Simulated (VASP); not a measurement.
## ZrSeS under changes of volume

One of the cells (25.817 Å³/atom); the others are scaled copies at fixed shape and fractional positions:

```
Zr Se S
1.0
     3.77486    0.00000    0.00000
    -1.88743    3.26912    0.00000
     0.00000    0.00000    6.27611
Zr Se S
1 1 1
Cartesian
  0.0000 0.0000 0.0785
  1.8874 1.0897 4.7283
  0.0000 2.1794 1.4693
```

The cell comes from a database or a generator and needn't be the stable form of this composition.

* Program: VASP 6.6.1
* Functional: PBEsol
* Potentials or basis: VASP PAW PBE potentials, release 64 (Zr_sv, Se, S)
* Cutoff: 520 eV
* k mesh: 8 × 8 × 5
* Occupations: fermi-dirac, width 0.05 eV
* Spin: no spin polarisation

| volume (Å³/atom) | energy over the lowest point (meV/atom) | pressure (GPa) | gap on the mesh (eV) | largest force (eV/Å) |
| --- | --- | --- | --- | --- |
| 23.792 | 7.14 | 3.0 | 0.56 | 0.677 |
| 24.298 | 0.59 | 1.1 | 0.59 | 0.411 |
| 24.804 | 0.00 | -0.7 | 0.62 | 0.165 |
| 25.817 | 14.41 | -3.8 | 0.67 | 0.365 |
| 26.323 | 28.39 | -5.1 | 0.69 | 0.556 |
| 26.829 | ? | ? | ? | ? |

Q: What does the run at 26.829 Å³/atom give?

A: Energy over the lowest point 46.29 meV/atom; pressure -6.3 GPa; gap on the mesh 0.71 eV; largest force 0.734 eV/Å.

Worked out: A Birch-Murnaghan fit of order 3 (a polynomial in V^(-2/3)) to the other rows has its minimum at 24.60 Å³/atom with B0 = V·E''(V) = 86 GPa and B' = 4.1 at fixed shape and positions, which overstates the stiffness. It gives 46.30 meV/atom at 26.829 Å³/atom, against the run's 46.29, and -dE/dV = -6.3 GPa, against -6.3. A straight line through the other rows of the gap, of slope 1.29 eV per unit of ln V, extrapolates to 0.72 eV, against the run's 0.71.

Energies are extrapolated to zero smearing.

Caveats: the PAW data sets were made with another functional, which shifts forces and pressure a little; an odd mesh through Γ misses points on the zone boundary, where band edges often lie; this functional lacks dispersion, which binds the layers, so the pressure and a relaxed spacing across them are unreliable. Spin-orbit coupling on Se, Zr is left out.

Timing: 6 timed runs behind this (PBEsol equation of state; inputs of 3 atoms) took 51 to 67 s of wall time each (median 56 s), on one MPI rank of Intel Xeon Platinum 8488C (Sapphire Rapids). Launch command: `mpirun -np 1 vasp_std > vasp.out`. The hosts were shared with other jobs.
